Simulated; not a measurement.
The system is Ba2NF.

```
Ba F N
1.0
     4.10820    0.00000    0.00000
     0.00000    4.10820    0.00000
     0.00000    0.00000    5.59876
Ba F N
2 1 1
Cartesian
  2.0541 2.0541 2.7994
  0.0000 0.0000 0.0000
  2.0541 2.0541 0.0000
  0.0000 0.0000 2.7994
```

The cell comes from a database or a generator and needn't be the stable form of this composition.

Base run:

| Property | Result |
| --- | --- |
| Program | unnamed code |
| Functional | PBE |
| Potentials or basis | built-in PAW |
| Cutoff | 420 eV (not typed: the program's choice for these potentials) |
| k mesh | 5 × 5 × 4 |
| Occupations | fermi-dirac, width 0.05 eV |
| Spin | no spin polarisation |

Its results: band gap on the k mesh none (metal or under the smearing width); pressure -1.0 GPa.

Task: After a change of settings the same cell gave: band gap on the k mesh none (metal or under the smearing width); pressure -5.6 GPa. Which change was it?
A. functional from PBE to LDA
B. functional from PBE to BLYP
C. functional from PBE to PBEsol
D. functional from PBE to r2SCAN; cutoff from 420 eV (not typed: the program's choice for these potentials) to 500 eV (not typed: the program's choice for these potentials)

Result: A.

LDA binds more tightly than PBE, so the same cell stands under less pressure.

Caveats: spin-orbit coupling is left out, which moves the levels of the heavy elements; the PAW data sets come from PBE, with cores solved anew for the run's functional, which leaves a small shift of forces and pressure (some runs).

Timing: 8 timed runs behind this (inputs of 4 atoms) took 4.3 s to 1.7 min of wall time each (median 5.3 s), on 2 threads of Arm Neoverse V2. For example: PBEsol band structure, 4.3 s; LDA band structure, 4.3 s; PBE band structure, 6.2 s; BLYP band structure, 6.5 s; r2SCAN band structure, 9.6 s; r2SCAN band structure with spin-orbit coupling, 1.7 min. Each time covers all that its run computed. The hosts were shared with other jobs. The program was a development build.
